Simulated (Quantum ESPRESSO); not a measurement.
# HfS2 (P-3m1) in Quantum ESPRESSO: further runs, part 2 of 2

Quantum ESPRESSO 7.5. Earlier steps stand in the parts before.

**8. Single point, LDA, 24.08 Å³/atom**

File pw.in:

```
&CONTROL
  calculation = 'scf'
  prefix = 'pwscf'
  outdir = './tmp'
  pseudo_dir = './pseudo'
  tprnfor = .true.
  tstress = .true.
  disk_io = 'nowf'
/
&SYSTEM
  ibrav = 0
  nat = 3
  ntyp = 2
  ecutwfc = 58
  nbnd = 19
  occupations = 'smearing'
  smearing = 'fd'
  degauss = 0.00367493
/
&ELECTRONS
  conv_thr = 6d-10
  electron_maxstep = 120
  mixing_beta = 0.5
/
ATOMIC_SPECIES
Hf   178.4900 Hf.upf
S     32.0600 S.upf
CELL_PARAMETERS angstrom
   3.6875599907    0.0000000000    0.0000000000
  -1.8437799954    3.1935206299    0.0000000000
   0.0000000000    0.0000000000    6.1352500619
ATOMIC_POSITIONS crystal
Hf     0.0000000000    0.0000000000    0.0000000000
S      0.3333333333    0.6666666667    0.2360479500
S      0.6666666667    0.3333333333    0.7639520500
K_POINTS automatic
8 8 5 0 0 0
```

Command:

```
$ OMP_NUM_THREADS=1 pw.x -in pw.in > pw.out
```

The run converged. Its results:

| Item | Value |
| --- | --- |
| Free energy | -2142.4772 eV |
| Pressure | -7.7 GPa |
| Largest force | 0.738 eV/Å |
| Band gap on the k mesh | 1.11 eV, indirect (least direct gap 1.79 eV) |

Caveat: spin-orbit coupling is left out, which moves the levels of the heavy elements; an odd mesh through Γ misses points on the zone boundary, where band edges often lie.

**9. Single point, LDA, 24.55 Å³/atom**

Changes to pw.in since step 8:

```diff
@@ -28,5 +28,5 @@
 CELL_PARAMETERS angstrom
-   3.6875599907    0.0000000000    0.0000000000
-  -1.8437799954    3.1935206299    0.0000000000
-   0.0000000000    0.0000000000    6.1352500619
+   3.7110482672    0.0000000000    0.0000000000
+  -1.8555241336    3.2138620741    0.0000000000
+   0.0000000000    0.0000000000    6.1743291414
 ATOMIC_POSITIONS crystal
```

Potentials or basis: PseudoDojo 0.4.1 SR LDA standard.

Command:

```
$ OMP_NUM_THREADS=1 pw.x -in pw.in > pw.out
```

The run converged. Its results:

```yaml
Free_energy: -2142.4048 eV
Pressure: -9.0 GPa
Largest_force: 0.933 eV/Å
Band_gap_on_the_k_mesh: 1.12 eV, indirect (least direct gap 1.79 eV)
```

Caveat: spin-orbit coupling is left out, which moves the levels of the heavy elements; an odd mesh through Γ misses points on the zone boundary, where band edges often lie.

**10. Equation of state, LDA**

Potentials or basis: PseudoDojo 0.4.1 SR LDA standard.

No new run: the results of the series are fitted here.

Results:

```
Equilibrium volume                        : 22.06 Å³/atom
Bulk modulus at fixed shape and positions : 105 GPa
Pressure derivative of the bulk modulus   : 4.1
```

Energy against volume, from the lowest point:
```csv
volume (Å³/atom),energy (meV/atom)
21.768,0.90
22.231,0.00
22.694,5.21
23.157,15.93
23.620,31.59
24.084,51.70
24.547,75.80
```

Caveat: the cell was scaled at fixed shape and fractional positions, which overstates the stiffness of a crystal with free parameters, most of all of layers and chains. The run has no spin-orbit coupling, so splittings on Hf are missing.

**11. Band structure, PBE**

Changes to pw.in since step 9:

```diff
@@ -7,3 +7,3 @@
   tstress = .true.
-  disk_io = 'nowf'
+  disk_io = 'low'
 /
@@ -28,5 +28,5 @@
 CELL_PARAMETERS angstrom
-   3.7110482672    0.0000000000    0.0000000000
-  -1.8555241336    3.2138620741    0.0000000000
-   0.0000000000    0.0000000000    6.1743291414
+   3.6396641800    0.0000000000    0.0000000000
+  -1.8198320900    3.1520416411    0.0000000000
+   0.0000000000    0.0000000000    6.0555624700
 ATOMIC_POSITIONS crystal
```

File pp_density.in:

```
&INPUTPP
  prefix = 'pwscf'
  outdir = './tmp'
  filplot = 'density.dat'
  plot_num = 0
/
&PLOT
  nfile = 1
  filepp(1) = 'density.dat'
  iflag = 3
  output_format = 6
  fileout = 'density.cube'
/
```

File pp_potential.in:

```
&INPUTPP
  prefix = 'pwscf'
  outdir = './tmp'
  filplot = 'potential.dat'
  plot_num = 11
/
&PLOT
  nfile = 1
  filepp(1) = 'potential.dat'
  iflag = 3
  output_format = 6
  fileout = 'potential.cube'
/
```

File pp_elf.in:

```
&INPUTPP
  prefix = 'pwscf'
  outdir = './tmp'
  filplot = 'elf.dat'
  plot_num = 8
/
&PLOT
  nfile = 1
  filepp(1) = 'elf.dat'
  iflag = 3
  output_format = 6
  fileout = 'elf.cube'
/
```

File bands.in:

```
&CONTROL
  calculation = 'bands'
  prefix = 'pwscf'
  outdir = './tmp'
  pseudo_dir = './pseudo'
  disk_io = 'low'
  verbosity = 'high'
/
&SYSTEM
  ibrav = 0
  nat = 3
  ntyp = 2
  ecutwfc = 58
  nbnd = 19
  occupations = 'smearing'
  smearing = 'fd'
  degauss = 0.00367493
/
&ELECTRONS
  conv_thr = 1d-08
  electron_maxstep = 120
  mixing_beta = 0.5
  diago_full_acc = .true.
/
ATOMIC_SPECIES
Hf   178.4900 Hf.upf
S     32.0600 S.upf
CELL_PARAMETERS angstrom
   3.6396641800    0.0000000000    0.0000000000
  -1.8198320900    3.1520416411    0.0000000000
   0.0000000000    0.0000000000    6.0555624700
ATOMIC_POSITIONS crystal
Hf     0.0000000000    0.0000000000    0.0000000000
S      0.3333333333    0.6666666667    0.2360479500
S      0.6666666667    0.3333333333    0.7639520500
K_POINTS crystal
60
 0.0000000000  0.0000000000  0.0000000000 1
 0.0625000000  0.0000000000  0.0000000000 1
 0.1250000000  0.0000000000  0.0000000000 1
 0.1875000000  0.0000000000  0.0000000000 1
 0.2500000000  0.0000000000  0.0000000000 1
 0.3125000000  0.0000000000  0.0000000000 1
 0.3750000000  0.0000000000  0.0000000000 1
 0.4375000000  0.0000000000  0.0000000000 1
 0.5000000000  0.0000000000  0.0000000000 1
 0.4583333333  0.0833333333  0.0000000000 1
 0.4166666667  0.1666666667  0.0000000000 1
 0.3750000000  0.2500000000  0.0000000000 1
 0.3333333333  0.3333333333  0.0000000000 1
 0.2962962963  0.2962962963  0.0000000000 1
 0.2592592593  0.2592592593  0.0000000000 1
 0.2222222222  0.2222222222  0.0000000000 1
 0.1851851852  0.1851851852  0.0000000000 1
 0.1481481481  0.1481481481  0.0000000000 1
 0.1111111111  0.1111111111  0.0000000000 1
 0.0740740741  0.0740740741  0.0000000000 1
 0.0370370370  0.0370370370  0.0000000000 1
 0.0000000000  0.0000000000  0.0000000000 1
 0.0000000000  0.0000000000  0.1250000000 1
 0.0000000000  0.0000000000  0.2500000000 1
 0.0000000000  0.0000000000  0.3750000000 1
 0.0000000000  0.0000000000  0.5000000000 1
 0.0625000000  0.0000000000  0.5000000000 1
 0.1250000000  0.0000000000  0.5000000000 1
 0.1875000000  0.0000000000  0.5000000000 1
 0.2500000000  0.0000000000  0.5000000000 1
 0.3125000000  0.0000000000  0.5000000000 1
 0.3750000000  0.0000000000  0.5000000000 1
 0.4375000000  0.0000000000  0.5000000000 1
 0.5000000000  0.0000000000  0.5000000000 1
 0.4666666667  0.0666666667  0.5000000000 1
 0.4333333333  0.1333333333  0.5000000000 1
 0.4000000000  0.2000000000  0.5000000000 1
 0.3666666667  0.2666666667  0.5000000000 1
 0.3333333333  0.3333333333  0.5000000000 1
 0.3030303030  0.3030303030  0.5000000000 1
 0.2727272727  0.2727272727  0.5000000000 1
 0.2424242424  0.2424242424  0.5000000000 1
 0.2121212121  0.2121212121  0.5000000000 1
 0.1818181818  0.1818181818  0.5000000000 1
 0.1515151515  0.1515151515  0.5000000000 1
 0.1212121212  0.1212121212  0.5000000000 1
 0.0909090909  0.0909090909  0.5000000000 1
 0.0606060606  0.0606060606  0.5000000000 1
 0.0303030303  0.0303030303  0.5000000000 1
 0.0000000000  0.0000000000  0.5000000000 1
 0.5000000000  0.0000000000  0.5000000000 1
 0.5000000000  0.0000000000  0.3750000000 1
 0.5000000000  0.0000000000  0.2500000000 1
 0.5000000000  0.0000000000  0.1250000000 1
 0.5000000000  0.0000000000  0.0000000000 1
 0.3333333333  0.3333333333  0.0000000000 1
 0.3333333333  0.3333333333  0.1250000000 1
 0.3333333333  0.3333333333  0.2500000000 1
 0.3333333333  0.3333333333  0.3750000000 1
 0.3333333333  0.3333333333  0.5000000000 1
```

Potentials or basis: PseudoDojo 0.4.1 SR PBE standard.

Command:

```
$ OMP_NUM_THREADS=1 pw.x -in pw.in > pw.out
$ OMP_NUM_THREADS=1 pp.x -in pp_density.in > pp_density.out
$ OMP_NUM_THREADS=1 pp.x -in pp_potential.in > pp_potential.out
$ OMP_NUM_THREADS=1 pp.x -in pp_elf.in > pp_elf.out
$ OMP_NUM_THREADS=1 pw.x -in bands.in > bands.out
```

Hardware: 1 thread of Arm Neoverse V1, shared host.

The run converged. Its results:

* Free energy: -2140.4600 eV
* Pressure: 1.7 GPa
* Largest force: 0.196 eV/Å
* Band gap on the k mesh: 1.23 eV, indirect (least direct gap 1.94 eV)
* Band gap along the path: 1.21 eV, indirect (least direct gap 2.00 eV)

Forces in eV/Å, atoms in the order of the input:
```
Hf   0.000  0.000  0.000
S    0.000  0.000  0.196
S    0.000  0.000 -0.196
```

Stress tensor (GPa, compression positive):
```
1.44 0.00 0.00
0.00 1.44 0.00
0.00 0.00 2.28
```

Levels at the corners of the path, in eV from the valence-band top:
```tsv
point	band 9	band 10	band 11	band 12	band 13	band 14	band 15	band 16
Γ	-2.75	-0.06	-0.04	-0.04	2.05	2.05	2.73	5.53
M	-2.43	-2.38	-1.74	-1.23	1.35	4.09	4.09	6.38
K	-3.44	-2.02	-2.02	-1.62	2.65	3.76	3.76	5.74
Γ	-2.75	-0.06	-0.04	-0.04	2.05	2.05	2.73	5.53
A	-2.72	-1.59	-0.13	-0.13	2.02	2.02	2.98	5.90
L	-2.54	-2.26	-1.06	-0.90	1.21	4.08	4.13	5.87
H	-3.58	-2.02	-1.75	-1.75	2.81	3.48	3.48	6.24
A	-2.72	-1.59	-0.13	-0.13	2.02	2.02	2.98	5.90
L	-2.54	-2.26	-1.06	-0.90	1.21	4.08	4.13	5.87
M	-2.43	-2.38	-1.74	-1.23	1.35	4.09	4.09	6.38
K	-3.44	-2.02	-2.02	-1.62	2.65	3.76	3.76	5.74
H	-3.58	-2.02	-1.75	-1.75	2.81	3.48	3.48	6.24
```

Caveat: spin-orbit coupling is left out, which moves the levels of the heavy elements; this functional lacks dispersion, which binds the layers, so the pressure and a relaxed spacing across them are unreliable.

**12. Overview**

| task | level | potentials or basis | cutoff (eV) | SCF threshold | form of the LDA correlation | gap on the mesh (eV) |
| --- | --- | --- | --- | --- | --- | --- |
| band structure | r2SCAN | SG15 PBE 1.2 | 884 | 1e-08 Ry | - | 1.33 |
| equation of state | LDA | PseudoDojo 0.4.1 SR LDA standard | 789 | 6e-10 Ry | PW92 | - |
| band structure | PBE | PseudoDojo 0.4.1 SR PBE standard | 789 | 6e-10 Ry | - | 1.23 |

Alike in all rows: no spin polarisation; cell as given; k mesh 8 × 8 × 5; smearing fermi-dirac 0.05 eV.

Caveats: spin-orbit coupling is left out, which moves the levels of the heavy elements (some runs); the potentials were made for another functional, which shifts forces and pressure (some runs); with symmetry on, this program's meta-GGA energies come out too high by up to tenths of an eV an atom and by a volume-dependent amount, so energies, forces, stress and fitted or relaxed cells aren't listed (some runs); the cell was scaled at fixed shape and fractional positions, which overstates the stiffness of a crystal with free parameters, most of all of layers and chains (some runs); this functional lacks dispersion, which binds the layers, so the pressure and a relaxed spacing across them are unreliable (some runs).

Absolute energies hang on the potentials; compare differences alone.

**13. Comparison with measurements**

Step 2. Against the measured gap of HfS2, 1.96 eV (indirect; quoted in “Stress-Tuned Optical Transitions in Layered 1T-MX2 (M=Hf, Zr, Sn; X=S, Se) Crystals”, 2022, pmc:9565717), the calculated 1.31 eV is off by -0.65 eV. Spin-orbit coupling on Hf is left out. The value is that of r2SCAN, without temperature or zero-point motion. The cell is a database's relaxed one, not the measured one, which moves gaps too.

Step 11. A measured gap of HfS2 is 1.96 eV (indirect; quoted in “Stress-Tuned Optical Transitions in Layered 1T-MX2 (M= Hf, Zr, Sn; X= S, Se) Crystals”, 2022, arxiv:2210.12074); the calculated 1.21 eV misses it by -0.75 eV. Spin-orbit coupling on Hf is left out. The value is that of PBE, without temperature or zero-point motion. Semilocal functionals fall short of measured gaps as a rule. The cell is a database's relaxed one, not the measured one, which moves gaps too.
